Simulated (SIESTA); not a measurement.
The system is SnPt.

```
CELL_PARAMETERS angstrom
4.10140 0.00000 0.00000
-2.05070 3.55192 0.00000
0.00000 0.00000 5.44050
ATOMIC_POSITIONS crystal
Pt 0.00000 0.00000 0.50000
Pt 0.00000 0.00000 0.00000
Sn 0.66667 0.33333 0.75000
Sn 0.33333 0.66667 0.25000
```

```yaml
Program: SIESTA 5.4.2
Task: relaxation of cell and atoms
Functional: PBE
Potentials_or_basis: PseudoDojo 0.4 stringent (PBE files)
Basis: DZP (energy shift 0.003 Ry; two zetas on semicore shells)
Grid_cutoff: 800 Ry
Energy_shift: 0.003 Ry
k_mesh: 6 × 6 × 4
Occupations: fermi-dirac, width 0.05 eV
Spin: no spin polarisation
```

At the start: pressure 6.8 GPa; volume 19.81 Å³/atom.

Q: Where does the relaxation end?

A: Over 6 steps the energy falls by 17.6 meV/atom and the volume is 20.68 Å³/atom (+4.4 %); space group P6_3/mmc (No. 194, to 0.05 Å).

Step by step:
```
step  energy change (eV)  largest force (eV/Å)  pressure (GPa)  volume (Å³)
   1              0.0000                0.0000            6.80        79.26
   2             -0.0249                0.0000            5.41        79.92
   3             -0.0688                0.0000            0.15        82.61
   4             -0.0647                0.0000            1.70        81.76
   5             -0.0694                0.0000            0.81        82.30
   6             -0.0704                0.0000            0.06        82.74
```

Final structure:
```cif
data_structure
_symmetry_space_group_name_H-M 'P 1'
_symmetry_Int_Tables_number 1
_cell_length_a 4.1686
_cell_length_b 4.1686
_cell_length_c 5.4978
_cell_angle_alpha 90.000
_cell_angle_beta 90.000
_cell_angle_gamma 120.001
_cell_volume 82.74
loop_
_atom_site_label
_atom_site_type_symbol
_atom_site_fract_x
_atom_site_fract_y
_atom_site_fract_z
_atom_site_occupancy
Pt1 Pt 0.00000 0.00000 0.50000 1
Pt2 Pt 0.00000 0.00000 0.00000 1
Sn1 Sn 0.66667 0.33333 0.75000 1
Sn2 Sn 0.33333 0.66667 0.25000 1
```

Caveat: short orbitals over semicore shells can move pressures by several GPa; the basis of atomic orbitals isn't converged, which shifts pressures, moduli and gaps.

The PBE cell relaxation behind this (4 atoms in its input) needed 15 min (wall time) on one thread of AMD EPYC 7R43 (Zen 3). Command: `siesta < SnPt.fdf > SnPt.out 2>&1`. The host was shared with other jobs.
